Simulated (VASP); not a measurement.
Ac:

```
Ac
1.0
     0.00654    2.61298    2.55670
     2.73203   -0.06510    2.62835
     2.68770    2.64030   -0.02077
Ac
1
Direct
  0.00000 0.00000 0.00000
```

The cell isn't the ideal one: cell strained at random at fixed volume.

```yaml
Program: VASP 6.6.1
Task: relaxation of cell and atoms
Functional: RPBE
Dispersion: D3
Potentials_or_basis: VASP PAW PBE potentials, release 64 (Ac)
Cutoff: 600 eV
k_mesh: 9 × 9 × 9
Occupations: methfessel-paxton, width 0.1 eV
Spin: no spin polarisation
Hubbard_terms: Ac f U = 7 eV
```

At the start: pressure 7.5 GPa; volume 37.45 Å³/atom.

Task: How do energy, volume and symmetry change on relaxing?

Result: Over 13 steps the energy falls by 203.6 meV/atom and the volume is 47.20 Å³/atom (+26.0 %); space group Fm-3m (No. 225, to 0.05 Å).

Step by step:
```
step  energy change (eV)  largest force (eV/Å)  pressure (GPa)  volume (Å³)
   1              0.0000                0.0000            7.52        37.45
   2             -0.0798                0.0000            5.43        39.39
   3             -0.1972                0.0000            0.84        45.60
   4             -0.2019                0.0000            0.12        47.12
   5             -0.2019                0.0000           -0.14        47.53
   6             -0.2024                0.0000           -0.12        47.50
   7             -0.2032                0.0000           -0.08        47.43
   8             -0.2025                0.0000           -0.01        47.26
   9             -0.2034                0.0000           -0.07        47.38
  10             -0.2035                0.0000           -0.02        47.29
  11             -0.2036                0.0000            0.04        47.16
  12             -0.2036                0.0000            0.06        47.12
  13             -0.2036                0.0000            0.00        47.20
```

Final structure:
```cif
data_structure
_symmetry_space_group_name_H-M 'P 1'
_symmetry_Int_Tables_number 1
_cell_length_a 4.0551
_cell_length_b 4.0558
_cell_length_c 4.0586
_cell_angle_alpha 59.962
_cell_angle_beta 59.983
_cell_angle_gamma 60.049
_cell_volume 47.20
loop_
_atom_site_label
_atom_site_type_symbol
_atom_site_fract_x
_atom_site_fract_y
_atom_site_fract_z
_atom_site_occupancy
Ac1 Ac 0.00000 0.00000 0.00000 1
```

Caveat: the PAW data sets were made with another functional, which shifts forces and pressure a little; U without spin polarisation on a metal has little footing; pairwise dispersion overbinds metals, which lowers pressure and volume; the U is typed as a test and isn't derived for this compound.

Timing: the RPBE+D3+U cell relaxation behind this took 19 min (wall time) on one MPI rank of AMD EPYC 7R13 (Zen 3). Command: `mpirun -np 1 vasp_std > vasp.out`. The host was shared with other jobs.
